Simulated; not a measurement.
## Trial structures of CdO₂

CdO₂ was placed in 9 structures, taken from a database of computed structures, borrowed from other compounds or built from prototypes, and relaxed with PBEsol and then r2SCAN+rVV10 in a PAW code, symmetry kept. Energies are static, from a final single point; gaps are the least over its mesh and special points. Computed values for non-magnetic cells; some structures come from databases, others from prototypes and may be hypothetical.

```csv
start,ends in,volume (Å³/atom),"energy, r2SCAN+rVV10 (meV/atom)","gap, r2SCAN+rVV10 (eV)",shaken (PBEsol)
SiO2 type (No. 122),I4_1/amd,13.06,841,metal,not tested
MgH2 type (No. 136),P4_2/mnm,12.87,625,metal,returns (12 atoms)
MgF2 type (No. 58),P4_2/mnm,12.87,625,metal,returns (12 atoms)
CrSi2 type (No. 139),I4/mmm,11.79,350,0.51,falls 344 meV
ZrS2 type (No. 164),P-3m1,11.66,664,metal,not tested
MoS2 type (No. 164),P6_3/mmc,13.95,409,0.66,falls 401 meV
MoS2 type (No. 187),P-6m2,13.67,826,metal,falls 92 meV
CaF2 type (No. 225),Fm-3m,12.15,655,metal,falls 409 meV
database cell Pa-3 (12 atoms),Pa-3,12.35,0,1.90,returns (12 atoms)
```
Energies count from the lowest cell; the last column tells what a randomly displaced small cell does when relaxed without symmetry, which tests only the distortions that fit it.

Of the symmetric cells the lowest is the one started from database cell Pa-3 (12 atoms), which ends in Pa-3 (No. 205), 350 meV an atom below the next (CrSi2 type (No. 139)). With PBEsol some shaken cells land within 15 meV an atom of the lowest symmetric one. Other structures, not tried here, could lie lower.

The start from MgF2 type (No. 58) relaxes into the same structure as MgH2 type (No. 136). The falls are PBEsol's, in meV an atom on the shaken cell's own mesh; a cell that falls isn't a minimum, and its place in the table may change once it distorts.

The cells in order of energy (the first three):
- database cell Pa-3 (12 atoms): Pa-3, 12.35 Å³ an atom. Cd is surrounded by 6 O at 2.30 Å; O is surrounded by 1 O at 1.49 Å and 3 Cd at 2.30 Å.
- CrSi2 type (No. 139): I4/mmm, 11.79 Å³ an atom. Around Cd lie 10 O at 2.39–2.68 Å; around O lie 1 O at 1.58 Å and 5 Cd at 2.39–2.68 Å.
- MoS2 type (No. 164): P6_3/mmc, 13.95 Å³ an atom. Cd is surrounded by 6 O at 2.28 Å; O is surrounded by 1 O at 1.60 Å and 3 Cd at 2.28 Å.

The lowest symmetric cell:
```
CELL_PARAMETERS angstrom
5.29173 0.00000 0.00000
0.00000 5.29173 0.00000
0.00000 0.00000 5.29173
ATOMIC_POSITIONS crystal
Cd 0.50000 0.00000 0.00000
Cd 0.00000 0.00000 0.50000
Cd 0.00000 0.50000 0.00000
Cd 0.50000 0.50000 0.50000
O 0.08105 0.41895 0.58105
O 0.41895 0.58105 0.08105
O 0.58105 0.08105 0.41895
O 0.91895 0.91895 0.91895
O 0.08105 0.08105 0.08105
O 0.41895 0.91895 0.58105
O 0.58105 0.41895 0.91895
O 0.91895 0.58105 0.41895
```

The runs are scalar-relativistic, without spin-orbit coupling.

Wall times with 3 to 12 atoms in the input: r2SCAN+rVV10 single point (9 runs), 3.3 to 15 s each on 2 threads, plus one NVIDIA H100 GPU for one of the runs; r2SCAN+rVV10 relaxation (9 runs), 7.3 to 52 s each on 2 threads, plus one NVIDIA H100 GPU for one of the runs; PBEsol relaxation (16 runs), 2.7 s to 14 min each on 2 threads, plus one NVIDIA H100 GPU for 8 of the runs. They ran on 2 threads of AMD EPYC 7R13 (Zen 3), plus one NVIDIA H100 GPU for 10 of the runs. This isn't a like-for-like benchmark. The hosts were shared, so the times are rough. The program was a development build.
